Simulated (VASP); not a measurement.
Set up this calculation in VASP 6.6.1, as the native input.

- Task: relaxation of cell and atoms
- Functional: LDA
- Potentials or basis: VASP PAW LDA potentials, release 64 (S, Ta_pv)
- Cutoff: 600 eV
- k mesh: 12 × 12 × 1
- Occupations: gaussian, width 0.03 eV
- Spin: no spin polarisation
- Further INCAR settings: ALGO = Normal; EDIFF = 1e-07; IBRION = 2; EDIFFG = -0.005; NSW = 90; ISIF = 3

The structure of TaS2 lies in POSCAR:

```
TaS2                                    
1.0
    3.2758550965      0.0000000000      0.0000000000
   -1.6379275483      2.8369737345      0.0000000000
    0.0000000000      0.0000000000     21.1161872000
  S               Ta            
     2     1
Direct
     0.6666666699999979    0.3333333300000021    0.4265420185979260
     0.6666666699999979    0.3333333300000021    0.5734579814020740
     0.0000000000000000    1.0000000000000000    0.5000000000000000
```

One way to write it, as run:

INCAR

```
PREC = Accurate
ENCUT = 600
EDIFF = 1E-7
ISMEAR = 0
SIGMA = 0.03
LREAL = F
LASPH = T
NELM = 80
ALGO = Normal
ISIF = 3
LWAVE = F
LCHARG = F
IBRION = 2
NSW = 90
EDIFFG = -0.005
LATTICE_CONSTRAINTS = .TRUE. .TRUE. .FALSE.
```

KPOINTS

```
regular mesh
0
Gamma
  12 12 1
```

Potentials or basis: VASP PAW LDA potentials, release 64 (S, Ta_pv).

Command:

```console
$ cat potpaw_LDA.64/S/POTCAR potpaw_LDA.64/Ta_pv/POTCAR > POTCAR
$ mpirun -np 1 vasp_std > vasp.out
```

It gave:

The relaxed volume is 65.39 Å³/atom, the relaxed cell is a = 3.275 Å, b = 3.275 Å, c = 21.116 Å, α = 90.00°, β = 90.00°, γ = 120.00° and the space group after relaxing (to 0.05 Å) is P-6m2 (No. 187). The energy gained by relaxing is 0.0 meV/atom, the ionic steps are 3 and the largest force after relaxing is 0.004 eV/Å. The band gap on the k mesh is none (metal or under the smearing width).

Run time: 110 s on 1 thread of Intel(R) Xeon(R) Platinum 8488C (Sapphire Rapids), with other jobs on the host, peak memory 0.34 GiB.
